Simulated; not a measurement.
**YSe squeezed and stretched**

A database entry relaxed whole under r2SCAN (Fm-3m):

```xyz
2
Lattice="0.0000 2.8806 2.8806 2.8806 0.0000 2.8806 2.8806 2.8806 0.0000" Properties=species:S:1:pos:R:3 pbc="T T T"
Y     2.8806    2.8806    2.8806
Se    0.0000    0.0000    0.0000
```

The cell was scaled uniformly, its shape held, and the atoms relaxed at each volume with plane-wave PAW DFT (r2SCAN, 500 eV, 10×10×10 Γ-centred mesh, fermi-dirac occupations of width 0.100 eV; no spin, no spin-orbit coupling). One row is withheld.

```tsv
volume (Å³/atom)	energy over the lowest (meV/atom)	pressure (GPa)
22.468	24.3	5.91
22.946	10.3	3.72
23.424	2.3	1.76
23.902	0.0	-0.01
24.380	?	?
24.858	9.8	-3.02
25.336	20.9	-4.29
```

Question: Fit the pressures of the other rows to the third-order Birch-Murnaghan form.

Answer: With f = [(V₀/V)^(2/3) − 1]/2 and P = 3B₀f(1 + 2f)^(5/2)[1 + 3(B₀′ − 4)f/2], least squares gives V₀ = 23.90 Å³ an atom, B₀ = 83.6 GPa and B₀′ = 4.4; the rows miss the fit by less than 0.01 GPa. The slope of the energies differs from these pressures by 0.07 GPa, since they are taken to zero smearing while pressures follow the free energy.

Question: What does the withheld row hold?

Answer: The fit gives -1.59 GPa at 24.380 Å³; the run gave -1.59 GPa and 2.6 meV an atom.

Caveats: the shape of the cell was held; 0 K, fixed nuclei; the symmetry was kept, and this need not be the phase that is stable at 0 K; one mesh for all volumes; pressure is positive in compression.

Cost: 8 timed runs behind this (inputs of 2 atoms) needed 2.9 to 6.9 s of wall time each (median 3.4 s), on 2 threads of AMD EPYC 9R45 (Zen 5). Launch command: `dft run input.yaml --threads 2 --pin off --max-ram 5632MiB --backend cpu --events-out ev --progress --plain --runs-dir out`. The hosts were shared, and the program was a development build.
